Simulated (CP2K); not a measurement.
The system is CoO.

```xyz
2
Lattice="3.0144 0.0000 0.0000 1.5072 2.6105 0.0000 1.5072 0.8702 2.4612" Properties=species:S:1:pos:R:3 pbc="T T T"
Co    0.0000    0.0000    0.0000
O     3.0144    1.7404    1.2306
```

Base run:

| Property | Result |
| --- | --- |
| Program | CP2K 2026.2 |
| Functional | rev-vdW-DF2 |
| Potentials or basis | POTENTIAL_UZH Co GTH-PBE-q17, O GTH-PBE-q6; TZVP-MOLOPT-PBE-GTH basis |
| Density cutoff | 17007 eV |
| k mesh | 11 × 11 × 11 |
| Occupations | fermi-dirac, width 0.05 eV |
| Spin | collinear spin, ferromagnetic start |
| Starting moments | [2.0, 0.0] μB |

Its results: pressure -4.3 GPa; site moments Co +2.69; O +0.28 μB.

Problem. The run is repeated on the same cell with these changes: functional from rev-vdW-DF2 to PBE. What comes out?

Solution. Pressure -0.3 GPa; site moments Co +2.74; O +0.26 μB.

Caveats: the basis of atomic orbitals isn't converged, which shifts pressures, moduli and gaps; a cell with one magnetic atom can't hold antiferromagnetic order, which such compounds often take; the potentials were made for another functional, which shifts forces and pressure (some runs).

Of two timed runs behind this (inputs of 2 atoms), the shorter took 3.1 min of wall time and the longer 3.6 min, on one thread of Arm Neoverse V2. Launch command: `OMP_NUM_THREADS=1 cp2k.psmp -i coo_charges.inp -o coo_charges.out`. The hosts were shared with other jobs, which can slow a run.
